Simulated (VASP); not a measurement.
Input of a VASP 6.6.1 run:

Contents of INCAR:

```
PREC     = Accurate       # precision mode
ENCUT    = 520            # plane-wave cutoff, eV
EDIFF    = 1E-6           # SCF threshold, eV
ISMEAR   = -1             # smearing method
SIGMA    = 0.05           # smearing width, eV
LREAL    = F              # projectors in reciprocal space
LASPH    = T              # aspherical terms in the spheres
NELM     = 100            # most SCF steps
ALGO     = Normal         # electronic algorithm
ISIF     = 2              # what is computed and relaxed
LWAVE    = F              # write WAVECAR
LCHARG   = F              # write CHGCAR
ISPIN    = 2              # spin polarisation
MAGMOM   = 0 2 2 2 0      # initial moments
LORBIT   = 11             # projections on sites
LMAXMIX  = 4              # l up to which the mixer works
GGA      = PS             # functional
```

The input KPOINTS:

```
regular mesh
0
Gamma
  5 5 5
```

POSCAR

```
InCo3N
1.0
    3.8271013967      0.0000000000      0.0000000000
    0.0000000000      3.8271013967      0.0000000000
    0.0000000000      0.0000000000      3.8271013967
In Co N
1 3 1
Direct
    0.0000000000      0.0000000000      0.0000000000
    0.0000000000      0.5000000000      0.5000000000
    0.5000000000      0.0000000000      0.5000000000
    0.5000000000      0.5000000000      0.0000000000
    0.5000000000      0.5000000000      0.5000000000
```

File KPOINTS_OPT:

```
path GXMGRX,MR
10
line-mode
reciprocal
 0.0000000000  0.0000000000  0.0000000000  G
 0.0000000000  0.5000000000  0.0000000000  X

 0.0000000000  0.5000000000  0.0000000000  X
 0.5000000000  0.5000000000  0.0000000000  M

 0.5000000000  0.5000000000  0.0000000000  M
 0.0000000000  0.0000000000  0.0000000000  G

 0.0000000000  0.0000000000  0.0000000000  G
 0.5000000000  0.5000000000  0.5000000000  R

 0.5000000000  0.5000000000  0.5000000000  R
 0.0000000000  0.5000000000  0.0000000000  X

 0.5000000000  0.5000000000  0.0000000000  M
 0.5000000000  0.5000000000  0.5000000000  R
```

Potentials or basis: VASP PAW PBE potentials, release 64 (In_d, Co, N).

Launch:

```bash
$ cat potpaw_PBE.64/In_d/POTCAR potpaw_PBE.64/Co/POTCAR potpaw_PBE.64/N/POTCAR > POTCAR
$ mpirun -np 1 vasp_std > vasp.out
```

Question: What does it give for the band gap along the path?

Answer: None (metal or under the smearing width).

Question: Estimate the net moment.

Answer: 2.58 μB per cell.

Question: Predict the site moments.

Answer: In -0.05; Co +0.86; N +0.09 μB.

Levels at the corners of the path, in eV from the Fermi level:
Spin up:
```tsv
point	band 20	band 21	band 22	band 23	band 24	band 25	band 26	band 27	band 28	band 29
Γ	-1.26	-0.89	-0.89	-0.89	-0.56	1.27	2.48	2.48	2.48	5.66
X	-1.42	-1.17	-0.88	-0.81	-0.81	1.47	1.80	4.29	4.29	6.62
X	-1.42	-1.17	-0.88	-0.81	-0.81	1.47	1.80	4.29	4.29	6.62
M	-1.57	-1.02	-0.55	-0.37	-0.37	-0.14	3.50	3.57	3.57	7.11
M	-1.57	-1.02	-0.55	-0.37	-0.37	-0.14	3.50	3.57	3.57	7.11
Γ	-1.26	-0.89	-0.89	-0.89	-0.56	1.27	2.48	2.48	2.48	5.66
Γ	-1.26	-0.89	-0.89	-0.89	-0.56	1.27	2.48	2.48	2.48	5.66
R	-0.97	-0.97	-0.81	-0.81	-0.81	0.90	0.90	0.90	1.94	7.88
R	-0.97	-0.97	-0.81	-0.81	-0.81	0.90	0.90	0.90	1.94	7.88
X	-1.42	-1.17	-0.88	-0.81	-0.81	1.47	1.80	4.29	4.29	6.62
M	-1.57	-1.02	-0.55	-0.37	-0.37	-0.14	3.50	3.57	3.57	7.11
R	-0.97	-0.97	-0.81	-0.81	-0.81	0.90	0.90	0.90	1.94	7.88
```
Spin down:
```
point  band 18  band 19  band 20  band 21  band 22  band 23  band 24  band 25
    Γ    -0.67    -0.67    -0.67     0.31     0.31     0.31     0.48     1.83
    X    -0.89    -0.80    -0.80    -0.22     0.17     0.17     0.31     1.98
    X    -0.89    -0.80    -0.80    -0.22     0.17     0.17     0.31     1.98
    M    -1.13    -0.63    -0.57    -0.46    -0.06     0.67     0.67     0.76
    M    -1.13    -0.63    -0.57    -0.46    -0.06     0.67     0.67     0.76
    Γ    -0.67    -0.67    -0.67     0.31     0.31     0.31     0.48     1.83
    Γ    -0.67    -0.67    -0.67     0.31     0.31     0.31     0.48     1.83
    R    -1.41    -1.41    -0.40    -0.40     0.29     0.29     0.29     1.72
    R    -1.41    -1.41    -0.40    -0.40     0.29     0.29     0.29     1.72
    X    -0.89    -0.80    -0.80    -0.22     0.17     0.17     0.31     1.98
    M    -1.13    -0.63    -0.57    -0.46    -0.06     0.67     0.67     0.76
    R    -1.41    -1.41    -0.40    -0.40     0.29     0.29     0.29     1.72
```

Caveat: spin-orbit coupling is left out, which moves the levels of the heavy elements.

The PBEsol band structure behind this (5 atoms in its input) took 1.9 min of wall time on one MPI rank of Intel Xeon Platinum 8259CL (Skylake/Cascade Lake). The host was shared, so the time is rough.
